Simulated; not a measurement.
Ti3AlN: computed properties

Level of theory: DFT PBE, scalar-relativistic, plane waves, PAW.

Cutoff 420 eV; k points 10×10×10 on the computed 5-atom cell (Γ-centred); Gaussian smearing, width 0.10 eV; no spin polarisation.

The structure is relaxed at this level of theory with its symmetry kept. Whether it is the stable form of this composition wasn't checked.

```cif
data_structure
_symmetry_space_group_name_H-M 'Pm-3m'
_symmetry_Int_Tables_number 221
_cell_length_a 4.1267
_cell_length_b 4.1267
_cell_length_c 4.1267
_cell_angle_alpha 90.000
_cell_angle_beta 90.000
_cell_angle_gamma 90.000
_cell_volume 70.27
loop_
_atom_site_label
_atom_site_type_symbol
_atom_site_symmetry_multiplicity
_atom_site_Wyckoff_symbol
_atom_site_fract_x
_atom_site_fract_y
_atom_site_fract_z
_atom_site_occupancy
Ti1 Ti 3 c 0.50000 0.00000 0.50000 1
Al1 Al 1 a 0.00000 0.00000 0.00000 1
N1 N 1 b 0.50000 0.50000 0.50000 1
```

| Quantity | Value |
| --- | --- |
| Space group | Pm-3m (No. 221) |
| Volume per atom | 14.05 Å³ |
| Formation energy from the elements' standard states (uncorrected) | -0.946 eV/atom |
| Kohn–Sham band gap | none (metal) |
| Density of states at the Fermi level | 2.84 states/eV per cell |
| Löwdin character within 0.5 eV of the Fermi level | Ti 3d 89 % |
| Bader charges (e) | Ti (3 in the cell) 1.04, Al (1 in the cell) -1.13, N (1 in the cell) -2.00 |

A ferromagnetic start lost its moments in a first run, so spin was left out; other magnetic orders weren't tried.

Cost: 4 timed runs behind this took 1.9 s to 1.7 min of wall time each, on 1 to 4 threads of Intel Xeon Platinum 8259CL (Skylake/Cascade Lake), where recorded. Of these: PBE single point, 1.7 min on one thread. Launch command of the longest: `dft run input.yaml --threads 1 --pin off --max-ram 2560MiB --backend cpu --events-out ev --progress --plain --runs-dir out`. Some hosts were shared, so the times are rough. The program was a development build.
